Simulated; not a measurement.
The system is MnRh.

```
CELL_PARAMETERS angstrom
3.04400 0.00000 0.00000
0.00000 3.04400 0.00000
0.00000 0.00000 3.04400
ATOMIC_POSITIONS crystal
Rh 0.50000 0.50000 0.50000
Mn 0.00000 0.00000 0.00000
```

| Quantity | Value |
| --- | --- |
| Program | unnamed code |
| Task | relaxation of cell and atoms |
| Functional | PBEsol0 |
| Potentials or basis | built-in PAW |
| Cutoff | 420 eV (not typed: the program's choice for these potentials) |
| k mesh | 5 × 5 × 5 |
| Occupations | fermi-dirac, width 0.05 eV |
| Spin | collinear spin, ferromagnetic start |
| Starting moments | [0.6, 4.0] μB |

At the start: volume 14.10 Å³/atom.

Problem. How do energy, volume and symmetry change on relaxing?

Solution. It ends after 5 steps and the volume is 13.57 Å³/atom (-3.8 %); space group Pm-3m (No. 221, to 0.05 Å); moment 4.00 μB per cell.

Step by step:
```
step  energy change (eV)  largest force (eV/Å)  volume (Å³)
   1              0.0000                0.0000        28.21
   2             -0.0223                0.0000        26.86
   3             -0.0237                0.0000        27.16
   4             -0.0238                0.0000        27.14
   5             -0.0227                0.0000        27.14
```

Final structure:
```
Rh Mn
1.0
     3.00518    0.00000    0.00000
     0.00000    3.00518    0.00000
     0.00000    0.00000    3.00518
Rh Mn
1 1
Direct
  0.50000 0.50000 0.50000
  0.00000 0.00000 0.00000
```

Caveat: the k mesh is coarse (spacing up to 0.41 Å⁻¹), so the values aren't converged, least of all with exact exchange; the magnetic or orbital state may not be the lowest; the plane-wave basis is chosen anew once the cell has moved, so the energies of steps on either side of that aren't comparable; the PAW data sets come from PBE, with cores solved anew for the run's functional, which leaves a small shift of forces and pressure.

Time and hardware: the PBEsol0 cell relaxation behind this (2 atoms in its input) took 2.1 min of wall time on one NVIDIA H100 GPU, with 2 threads of AMD EPYC 7R13 (Zen 3). The host was shared, so the time is rough. The program was a development build.
